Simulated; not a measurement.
Runs of the program on AlN. Symmetry: P6_3mc, No. 186, hexagonal system. The conventional cell has a = 3.113 Å, b = 3.113 Å, c = 4.981 Å, α = 90.00°, β = 90.00°, γ = 120.00°. Al (site symmetry 3m) is surrounded by 4 N at 1.89 Å. N (site symmetry 3m) is surrounded by 4 Al at 1.89 Å.

```tsv
task	level	cutoff (eV)	gap on the mesh (eV)	pressure (GPa)	V0 of scaled cells (Å³/atom)	B0 (GPa)	largest force (eV/Å)
band structure	r2SCAN	346	4.89	-0.9	-	-	0.12
band structure	PBE	346	4.22	3.6	-	-	0.13
band structure	PBEsol	346	(a)	0.1	-	-	0.13
band structure	LDA	346	(b)	-4.6	-	-	0.12
equation of state	PBEsol	-	-	-	10.46	201	-
equation of state	r2SCAN	-	-	-	10.41	211	-
equation of state	LDA	-	-	-	10.21	211	-
```

Alike in all rows: potentials or basis all-electron LAPW, scalar-relativistic; no spin polarisation; cell as given; k mesh 10 × 10 × 6; smearing fermi-dirac 0.05 eV; basis error allowed 0.002 eV/atom.

Q: Estimate the missing entries.

A: (a) 4.14; (b) 4.24.

Caveats: the cell was scaled at fixed shape and fractional positions, which overstates the stiffness of a crystal with free parameters, most of all of layers and chains (some runs).

A k mesh can miss the band edges.

Not every run made on this cell is shown here.

Timing: 7 timed runs behind this (inputs of 4 atoms) took 15 s to 2.9 min of wall time each (median 16 s), on 2 threads of AMD EPYC 7B13 (Zen 3) or AMD EPYC 7R43 (Zen 3). For example: LDA band structure, 15 s; PBE band structure, 16 s; PBEsol equation of state, 2.4 min; r2SCAN equation of state, 2.9 min. This isn't a like-for-like benchmark. The hosts were shared, and the program was a development build.
